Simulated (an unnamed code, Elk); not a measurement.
Band structure of NaH

```yaml
crystal:
  lattice:
    - [0.00000, 2.44000, 2.44000]
    - [2.44000, 0.00000, 2.44000]
    - [2.44000, 2.44000, 0.00000]
  atoms:
    - { symbol: Na, position: [0.00000, 0.00000, 0.00000] }
    - { symbol: H, position: [0.50000, 0.50000, 0.50000] }
```

Atom numbers follow the list: Na1, H2.

The cell is COD entry 9008680, as deposited and not checked against the literature; nothing was relaxed.

Computed with Elk 11.2.3 with local patches, DFT, TB-mBJ exchange potential with LDA correlation, all-electron APW+lo, Dirac cores, scalar-relativistic bands.

Numerical set-up: a Γ-centred 8×8×8 k mesh, Fermi–Dirac smearing of 0.0272 eV, R·Kmax = 8 on the mean sphere radius, lmax = 10, no spin polarisation; Elk's stock basis has no local orbital for empty d or f shells, so empty levels can lie too high; the unnamed code's LAPW agrees with Elk's plain run of this crystal within 0.15 eV in the gap (where the two part, Elk's levels and gaps are left out).

Points in fractions of the reciprocal vectors of this cell: Γ (0, 0, 0), X (0.5, 0, 0.5), U (0.625, 0.25, 0.625), K (0.375, 0.375, 0.75), L (0.5, 0.5, 0.5), W (0.5, 0.25, 0.75). The path joins them by straight lines in the order Γ–X–U–K–Γ–L–W–X; legs that retrace an earlier one aren't tabulated. Energies are in eV from the top of the valence band.

(1) Metal or insulator at this level of theory?

(2) Tabulate bands 3 to 8, counted from the lowest band of the run, along the path.

(3) What is the character of the state at the top of the valence band on the path?

(4) What is the character of the state at the bottom of the conduction band on the path?

Answers

(1) An insulator or semiconductor: gap 6.55 eV, indirect from W (0.5, 0.25, 0.75) to L (0.5, 0.5, 0.5).

(2) 
| k (1/Å) | point | band 3 | band 4 | band 5 | band 6 | band 7 | band 8 |
| --- | --- | --- | --- | --- | --- | --- | --- |
| 0.00 | Γ | -22.15 | -22.15 | -2.39 | 11.76 | 17.55 | 17.55 |
| 0.26 |  | -22.15 | -22.15 | -2.21 | 11.14 | 16.10 | 16.10 |
| 0.52 |  | -22.16 | -22.16 | -1.71 | 9.85 | 14.62 | 14.62 |
| 0.77 |  | -22.16 | -22.16 | -1.02 | 8.55 | 13.58 | 13.58 |
| 1.03 |  | -22.17 | -22.17 | -0.37 | 7.60 | 12.96 | 12.96 |
| 1.29 | X | -22.17 | -22.17 | -0.09 | 7.24 | 12.75 | 12.75 |
| 1.44 |  | -22.17 | -22.17 | -0.08 | 7.32 | 11.47 | 12.81 |
| 1.59 |  | -22.17 | -22.17 | -0.06 | 7.55 | 10.11 | 13.00 |
| 1.74 | U | -22.18 | -22.16 | -0.06 | 7.94 | 9.03 | 13.30 |
| 1.94 |  | -22.18 | -22.16 | -0.08 | 8.08 | 8.92 | 12.42 |
| 2.14 |  | -22.18 | -22.17 | -0.09 | 8.09 | 9.05 | 11.83 |
| 2.33 |  | -22.18 | -22.16 | -0.08 | 8.08 | 8.92 | 12.42 |
| 2.53 | K | -22.18 | -22.16 | -0.06 | 7.94 | 9.03 | 13.30 |
| 2.80 |  | -22.18 | -22.16 | -0.29 | 8.02 | 9.04 | 14.15 |
| 3.08 |  | -22.17 | -22.15 | -0.90 | 8.30 | 10.65 | 15.32 |
| 3.35 |  | -22.16 | -22.15 | -1.63 | 9.53 | 12.79 | 16.43 |
| 3.62 |  | -22.15 | -22.15 | -2.19 | 11.04 | 15.40 | 16.62 |
| 3.90 | Γ | -22.15 | -22.15 | -2.39 | 11.76 | 17.55 | 17.55 |
| 4.12 |  | -22.15 | -22.15 | -2.25 | 11.25 | 16.02 | 16.94 |
| 4.34 |  | -22.15 | -22.15 | -1.87 | 9.93 | 14.49 | 16.17 |
| 4.57 |  | -22.15 | -22.15 | -1.32 | 8.34 | 13.61 | 15.60 |
| 4.79 |  | -22.15 | -22.15 | -0.77 | 7.05 | 13.16 | 15.25 |
| 5.01 | L | -22.16 | -22.16 | -0.52 | 6.55 | 13.03 | 15.13 |
| 5.24 |  | -22.16 | -22.16 | -0.45 | 6.74 | 11.80 | 14.65 |
| 5.47 |  | -22.17 | -22.16 | -0.28 | 7.28 | 10.18 | 13.34 |
| 5.69 |  | -22.18 | -22.17 | -0.09 | 8.09 | 9.05 | 11.83 |
| 5.92 | W | -22.18 | -22.17 | 0.00 | 8.65 | 8.65 | 11.01 |
| 6.14 |  | -22.18 | -22.17 | -0.02 | 7.86 | 9.75 | 11.29 |
| 6.35 |  | -22.17 | -22.17 | -0.07 | 7.40 | 11.19 | 12.07 |
| 6.57 | X | -22.17 | -22.17 | -0.09 | 7.24 | 12.75 | 12.75 |

(3) H s 52 % inside the spheres, with 46 % between them (or in higher l).

(4) Na s 15 %, H p 4 % inside the spheres, with 80 % between them (or in higher l).

Wall times with 2 atoms in the input: unnamed code, 4.1 s on one thread of Arm Neoverse V1. Some hosts were shared with other jobs. The unnamed code was a development build.
